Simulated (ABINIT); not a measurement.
Crystal: ScSi.

```
CELL_PARAMETERS angstrom
1.99696 -4.95349 0.00000
1.99696 4.95349 0.00000
0.00000 0.00000 3.66745
ATOMIC_POSITIONS crystal
Sc 0.86079 0.13921 0.25000
Sc 0.13921 0.86079 0.75000
Si 0.58056 0.41944 0.25000
Si 0.41944 0.58056 0.75000
```

The cell is a database's computed one.

Base run:

```yaml
Program: ABINIT 10.8.3 (patched build)
Functional: LDA
Potentials_or_basis: PseudoDojo NC SR LDA v0.4.1 standard
Cutoff: 952 eV
k_mesh: 5 × 5 × 5
Occupations: fermi-dirac, width 0.05 eV
Spin: no spin polarisation
```

Its results: band gap on the k mesh none (metal or under the smearing width); pressure -6.0 GPa; largest force 0.100 eV/Å.

Q: The run is repeated on the same cell with these changes: functional from LDA to PBEsol; potentials or basis from PseudoDojo NC SR LDA v0.4.1 standard to PseudoDojo NC SR PBEsol v0.4.1 standard. What comes out?

A: Band gap on the k mesh none (metal or under the smearing width); pressure -3.1 GPa; largest force 0.062 eV/Å.

Wall-clock times with 4 atoms in the input: PBEsol single point, 2.5 min on one thread of Arm Neoverse V2; LDA single point, 4.7 min on one thread of Intel Xeon Platinum 8259CL (Skylake/Cascade Lake). This isn't a like-for-like benchmark. The hosts were shared with other jobs, which can slow a run.
